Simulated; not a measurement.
Sc: energy less free atoms and pressure against volume scale

Periodic Kohn-Sham DFT of a crystal at fixed atoms, scaled to volume_scale times the given cell; pressure positive in compression, energy less spherical unpolarised free atoms, largest_vzz the field gradient of largest size among the nuclei. The results are calculated, by an electronic-structure code.

The cell before it is scaled or strained (space group Fm-3m, No. 225):
```
Sc
1.0
      0.0000     2.2705     2.2705
      2.2705     0.0000     2.2705
      2.2705     2.2705     0.0000
Sc
1
Direct
  0.00000 0.00000 0.00000
```

Settings of every row: method all-electron LAPW; functional PBE; relativity scalar; k mesh 15x15x15; filling fermi-dirac; smearing width 0.03 eV; basis error target 1 meV/atom; nucleus gaussian.

Atom start moment: 0 on all atoms.

| row | volume scale | V (Å³/atom) | energy less free atoms (eV/atom) | pressure (GPa) |
| --- | --- | --- | --- | --- |
| 1 | 0.95 | 22.239 | -4.4707 | 6.171 |
| 2 | 0.975 | 22.824 | -4.49 | 4.413 |
| 3 | 1 | 23.41 | -4.5032 | 2.836 |
| 4 | 1.025 | 23.995 | ? | ? |
| 5 | 1.05 | 24.58 | -4.5137 | 0.132 |

Question: what energy less free atoms and pressure should row 4 give?

Worked fit of energy less free atoms. Take u = (V_r/V)^(2/3) − 1 with V_r = 23.117 Å³ an atom, which is twice the finite (Eulerian) strain; such expansions in the strain, on which the Birch-Murnaghan equation of state is built, carry the rest volume and the bulk modulus. The shown rows have u = 0.02615, 0.00854, -0.00836, -0.04008. Least squares give energy less free atoms = −4.49733 + 0.7777 × u + 9.211 × u² eV/atom; a straight line predicts inner rows, each left out in turn, worse (root mean square 0.0063 against 3.3e-05 eV/atom). All shown rows lie on it to the printed digit. The withheld row has u = -0.02455, so the fit gives −4.49733 + 0.7777 × (-0.02455) + 9.211 × (-0.02455)² = -4.5109 eV/atom.

The calculation gave -4.5109 eV/atom. The fit meets it to the printed digit.

Worked fit of pressure. Take u = (V_r/V)^(2/3) − 1 with V_r = 23.117 Å³ an atom, which is twice the finite (Eulerian) strain; such expansions in the strain, on which the Birch-Murnaghan equation of state is built, carry the rest volume and the bulk modulus. The shown rows have u = 0.02615, 0.00854, -0.00836, -0.04008. Least squares give pressure = 3.604 + 93.582 × u + 173.79 × u² GPa; a straight line predicts inner rows, each left out in turn, worse (root mean square 0.12 against 0.0057 GPa). The rows lie off it by 0.001, -0.003, 0.002, 0.000. The withheld row has u = -0.02455, so the fit gives 3.604 + 93.582 × (-0.02455) + 173.79 × (-0.02455)² = 1.411 GPa.

The calculation gave 1.416 GPa. The fit lies 0.005 GPa (0.083 % of the column's range) below it; its largest miss of a shown row is 0.003 GPa.

Run times: 5 timed runs behind this took 5.7 to 20 s of wall time each (median 6.2 s), on one thread (processor not recorded). The program was a development build.
